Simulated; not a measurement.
## CsCaH₃, space group Pm-3m: relaxations under a series of pressures, step by step

Program: the DFT code, driven from Python.

Typed at the interpreter:
```pycon
>>> import warnings
>>> import dft as az
>>> import numpy as np
>>> def edges_and_angles(cell):
...     cell = np.asarray(cell)
...     a, b, c = np.linalg.norm(cell, axis=1)
...     cosines = cell[1] @ cell[2] / (b * c), cell[0] @ cell[2] / (a * c), cell[0] @ cell[1] / (a * b)
...     return (a, b, c, *np.degrees(np.arccos(cosines)))
...
>>> warnings.simplefilter("ignore", az.DeckWarning)
>>> crystal = (
...     az.Lattice.of([4.62119, 0.0, 0.0], [0.0, 4.62119, 0.0], [0.0, 0.0, 4.62119])
...     .atom("Cs", [0.0, 0.0, 0.0])
...     .atom("Ca", [0.5, 0.5, 0.5])
...     .atom("H", [0.5, 0.0, 0.5])
...     .atom("H", [0.0, 0.5, 0.5])
...     .atom("H", [0.5, 0.5, 0.0])
... )
>>> calc = (
...     crystal.calculation()
...     .functional("PBEsol")
...     .pseudopotentials("paw")
...     .basis(17 * az.Ha)
...     .kpoints(4, center="gamma")
...     .occupations(az.OccupationsMethod.FIXED)
... )
>>> # H = F + PV, with 1 GPa A^3 = 1/160.21766 eV
>>> rows = []
>>> for pressure in [0, 5, 10, 20]:
...     done = calc.relax(cell=True, pressure=pressure, force_tolerance=0.005, max_steps=60).run(threads=1, backend="cpu")
...     cell = done.lattice.cell_ang
...     n_atoms = len(done.lattice.sites)
...     volume = abs(np.linalg.det(cell)) / n_atoms
...     enthalpy = done.report["free_energy_ev"] / n_atoms + pressure * volume / 160.21766
...     rows.append((pressure, volume, enthalpy, *edges_and_angles(cell)))
...     print(f"{pressure} GPa done: {volume:.4f} A^3/atom")
...
0 GPa done: 18.7215 A^3/atom
5 GPa done: 16.1186 A^3/atom
10 GPa done: 14.5964 A^3/atom
20 GPa done: 12.7147 A^3/atom
>>> print(" P (GPa)  V (A^3/atom)  H (eV/atom)     a       b       c")
 P (GPa)  V (A^3/atom)  H (eV/atom)     a       b       c
>>> for row in rows:
...     print("{:8.1f} {:12.4f} {:14.5f} {:7.4f} {:7.4f} {:7.4f}".format(*row[:6]))
...
     0.0      18.7215    -1485.70801  4.5405  4.5405  4.5405
     5.0      16.1186    -1485.16887  4.3195  4.3195  4.3195
    10.0      14.5964    -1484.69134  4.1790  4.1790  4.1790
    20.0      12.7147    -1483.84465  3.9911  3.9911  3.9911
>>> p, v = np.array([row[0] for row in rows], float), np.array([row[1] for row in rows])
>>> print("mean bulk modulus between rows (GPa):", np.round(-np.diff(p) / np.diff(np.log(v)), 1))
mean bulk modulus between rows (GPa): [33.4 50.4 72.5]
```

The volume falls from 18.72 Å³ an atom at 0 GPa to 12.71 at 20 GPa, by 32.1 %. Between 0 and 5 GPa, -V dP/dV is about 33 GPa, a mean over that step.

Reading the output:
- Absolute energies stand on the zero of these potentials, so only differences at equal settings mean something.
- At a fixed pressure a relaxation lowers the enthalpy F + PV, while F alone can rise.
- This cell is a computed structure, which may not be the phase found in nature.
- Symmetry holds the cell in this phase, whether or not it is the stable one at each pressure.
- Finished in 22 s on 1 thread of Arm Neoverse V2, on a shared host, peak memory 0.44 GiB.
